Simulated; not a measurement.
Input file:

```yaml
crystal:
  lattice:
    - [-1.7384842551, 1.7384842551, 4.5648013195]
    - [1.7384842551, -1.7384842551, 4.5648013195]
    - [1.7384842551, 1.7384842551, -4.5648013195]
  atoms:
    - { symbol: Zr, position: [0.0, 0.0, 0.0] }
    - { symbol: Au, position: [0.6891213103, 0.6891213103, 0.0] }
    - { symbol: Au, position: [0.3108786897, 0.3108786897, 0.0] }
basis:
  ecutwfc: 420
kpoints:
  mp_grid: { grid: [16, 16, 16] }
hamiltonian:
  xc: pbe
scf:
  occupations: { method: gaussian, width: 0.1 }
output:
  forces: true
  stress: true
  eigenvalues: true
  populations: true
```

Command:
```bash
dft run input.yaml --threads 1 --pin off --max-ram 1331MiB --backend cpu --events-out ev --progress --plain --runs-dir out
```

Method: DFT PBE, scalar-relativistic, plane waves, PAW.

Part of what the program printed, abridged (final results; tables in files aren't shown):

```
SCF 1 converged in 7 iterations: F = -30483.844281 eV  dr2 = 6.84e-9
SCF converged after 7 iterations
Free energy (F): -30483.844281 eV
Harris-Foulkes:  -30483.844281 eV  (|F-HF|=2.00e-9)
Internal energy: -30483.838819 eV  (E = F + TS)
E sigma→0 (E₀):  -30483.841550 eV
Entropy (-TS):   -0.005462 eV (-1.821 meV/atom)
Fermi energy:    19.312090 eV
--- Per-component energies (eV) ---
  E_band       = -541.915747
  E_kinetic    = 1544.131988
  E_local      = -4613.138070  (includes V_loc(G=0)·N_el)
  E_nonlocal   = 221.978531
  E_hartree    = 1925.285239
  E_xc         = -620.962483
  E_vxc        = -745.868556  (∫ρ·V_xc dr)
  E_paw        = -22364.447634  (= ΣΔE_a)
  E_vpaw       = -799.596498  (= ΣTr[D̂ρ^β])
  E_aug_tail   = 0.002839  (compensation charges beyond the density's cutoff)
  E_ewald      = -6576.689229
  E_smearing   = -0.005462  (= −TS)
--- Forces (eV/Å), atoms counted from 1 ---
  atom   1  Zr     0.00000000     0.00000000     0.00000000
  atom   2  Au     0.00000000     0.00000000    -2.08489997
  atom   3  Au     0.00000000     0.00000000     2.08489997
--- Stress (GPa, compression-positive) ---
       10.678649       0.000000       0.000000
        0.000000      10.678649       0.000000
        0.000000       0.000000       5.268756
  P = ⅓ Tr σ = 8.8754 GPa (88.754 kbar)
--- Band table (eV; the first three rows and the last of 349) ---
  k-point 0: bands = ["-87.1190", "-87.0966", "-38.6139", "-38.5890", "-38.5890", "-38.5633", "-38.4102", "-38.4102", "-30.2272", "-8.3505", "-8.0931", "-8.0931", "9.8395", "12.2157", "13.0053", "13.4731", "13.8519", "14.2960", "14.2960", "14.5698", "14.5698", "14.9976", "16.5225", "17.5881", "19.0898", "19.9082", "19.9176", "19.9176", "22.0865", "25.9636"]
  k-point 1: bands = ["-87.1185", "-87.0971", "-38.6149", "-38.5942", "-38.5902", "-38.5516", "-38.4165", "-38.4098", "-30.2258", "-8.3486", "-8.1021", "-8.1013", "9.9683", "12.2696", "12.9678", "13.4128", "13.7583", "14.2979", "14.2989", "14.4049", "14.7211", "15.1825", "16.4477", "17.6259", "19.1302", "19.2453", "19.8497", "20.9286", "22.0188", "26.0287"]
  k-point 2: bands = ["-87.1173", "-87.0982", "-38.6177", "-38.5996", "-38.5937", "-38.5277", "-38.4342", "-38.4084", "-30.2220", "-8.3433", "-8.1272", "-8.1245", "10.3366", "12.4285", "12.8339", "13.2497", "13.7193", "14.1740", "14.2574", "14.3078", "14.9395", "15.4517", "16.3377", "17.7640", "18.9219", "19.2768", "19.6497", "21.7932", "22.1610", "25.8545"]
  k-point 348: bands = ["-87.1189", "-87.0967", "-38.6083", "-38.5894", "-38.5894", "-38.5698", "-38.4098", "-38.4098", "-30.2242", "-8.3727", "-8.0902", "-8.0902", "10.9733", "11.9982", "12.5312", "13.0854", "13.7987", "14.1206", "14.1206", "14.4301", "14.4301", "15.5108", "15.5604", "16.3355", "18.8861", "21.6251", "21.8764", "21.8764", "22.1992", "24.1306"]
--- Löwdin populations: 3 sites ---
  site symbol q [e]
     0     Zr     12.0811
     1     Au     18.6882
     2     Au     18.6882
  spilling = 0.010849 (of n_electrons = 50.000000)
```

Self-consistency was reached.

Spin–orbit coupling is left out, which can shift energies with elements as heavy as these.

Timing: the PBE single point behind this (3 atoms in its input) took 29 s on one thread (processor not recorded). The program was a development build.
